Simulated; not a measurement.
# GaP (F-43m): calculation of the dielectric tensor and Born charges in Python

How polarisable is GaP (F-43m), and how large are its Born charges? A script is to give a calculation of the dielectric tensor and Born charges; the system is GaP (F-43m).

All numbers are computed with the Python package of the program. Level of theory: DFT PBEsol, plane waves, PAW.

**What was measured.**

“Stacking defects in GaP nanowires: Electronic structure and optical properties”, 2018, arxiv:1810.01194 quotes, for a bulk crystal of GaP at 10 K: band gap 2.34 eV (indirect).

The runs below are set against these values where they give the same quantity.

## Step 1: Starting point

The structure is cubic, space group F-43m (No. 216). Conventional cell: a = 5.451 Å, b = 5.451 Å, c = 5.451 Å, α = 90.00°, β = 90.00°, γ = 90.00°. Around Ga (site symmetry -43m) lie 4 P at 2.36 Å. Around P (site symmetry -43m) lie 4 Ga at 2.36 Å.

No structure file is read: the coordinates are typed or built in the script.

## Step 2: The script

eps.py reads:

```python
"""High-frequency dielectric tensor and Born charges of GaP."""

import dft as az
import numpy as np

gap = (
    az.Lattice.fcc(5.4505)
    .space_group(216)
    .atom("Ga", (0.0, 0.0, 0.0))
    .atom("P", (0.25, 0.25, 0.75))
    .primitive()
)

# an insulator: whole occupations
calc = gap.calculation()
calc = calc.scf(tolerance=1e-08).kpoints(spacing=0.34)
calc = calc.functional("pbesol").occupations("fixed")
calc = calc.dielectric()
res = calc.run(threads=1, backend="cpu")
response = res.dielectric
eps = np.asarray(response.eps_inf)

values = np.linalg.eigvalsh(eps)
print("principal values of eps_inf:", np.round(values, 3))
print("refractive indices:", np.round(np.sqrt(values), 3))
for index, (site, z) in enumerate(zip(res.lattice.sites, response.zstar_e)):
    print("Born charge tensor of", site.symbol, index)
    print(np.round(z, 3) + 0.0)
print(f"charge neutrality missed by {response.zstar_sum_residual_pre_e:.4f} e before the sum rule")
```

## Step 3: The input behind the calls

The engine receives this input:

```yaml
crystal:
  lattice:
    bravais: fcc
    a: 5.4505
  space_group: 216
  atoms:
    - { symbol: Ga, position: [0.0, 0.0, 0.0] }
    - { symbol: P, position: [0.25, 0.25, 0.75] }
  reduce_to_primitive: true
kpoints:
  mp_grid:
    kspacing: 0.34
hamiltonian:
  xc: pbesol
scf:
  convergence:
    dr2_threshold: 1.0e-08
  occupations:
    method: fixed
dielectric: {}
```

## Step 4: Running it

On the command line:

```sh
python eps.py
```

The program printed:

```text
DeckWarning: basis.ecutwfc = 420 eV, auto-derived from the records' recommended cutoffs: set by Ga (normal level)
principal values of eps_inf: [10.684 10.684 10.684]
refractive indices: [3.269 3.269 3.269]
Born charge tensor of Ga 0
[[2.121 0.    0.   ]
 [0.    2.121 0.   ]
 [0.    0.    2.121]]
Born charge tensor of P 1
[[-2.121  0.     0.   ]
 [ 0.    -2.121  0.   ]
 [ 0.     0.    -2.121]]
charge neutrality missed by 0.0001 e before the sum rule
```

(Warnings from the package without file and line.)

Run time: 23 s. Hardware: 1 thread of Intel Xeon Platinum 8259CL at 2.50GHz (Skylake/Cascade Lake), shared host; peak memory 0.54 GiB.

Lines on the test bed's own set-up are left out of the output.

## Step 5: Size and end state of the run

The report of the run holds:

```tsv
item	value
SCF cycles in all	12
k-points solved	46
plane waves	749
bands	13
valence electrons	18
free energy (eV)	-4484.03947
Fermi level (eV)	7.002
lowest empty less highest filled level on the mesh, by band count (eV)	1.509
```

## Step 6: Dielectric response

Electronic dielectric tensor:

```
10.684  0.000  0.000
 0.000 10.684  0.000
 0.000  0.000 10.684
```

```tsv
atom	Z*xx	Z*yy	Z*zz
Ga1	2.121	2.121	2.121
P2	-2.121	-2.121	-2.121
```

## Step 7: What came out

| quantity | value |
| --- | --- |
| free energy | -4484.0395 eV (-2242.0197 eV/atom) |
| gap on the mesh | 1.51 eV |
| electronic dielectric constant | 10.68 |
| largest mean Born charge | +2.12 e on Ga |

What this shows: The mean electronic dielectric constant of 10.68 means a refractive index near 3.27 below the gap, the same along all axes. The ions' share of the static constant isn't in it. On the mesh the gap is 1.51 eV; the true edges may lie between its points. Against the measured gap of GaP, 2.34 eV (indirect; 10 K; quoted in “Stacking defects in GaP nanowires: Electronic structure and optical properties”, 2018, arxiv:1810.01194), the calculated 1.51 eV is off by -35.5 %. Semilocal functionals underestimate gaps, which is the main cause of such a shortfall; excitons and temperature, left out, lower measured gaps and so can't explain it. The Fermi level of a run with fixed occupations marks the highest occupied state on its mesh, not mid-gap. This is the electronic (clamped-ion) response; a semilocal gap that is too small tends to raise it. The typed mesh is that of the SCF; the response is solved on denser meshes that the run picks.
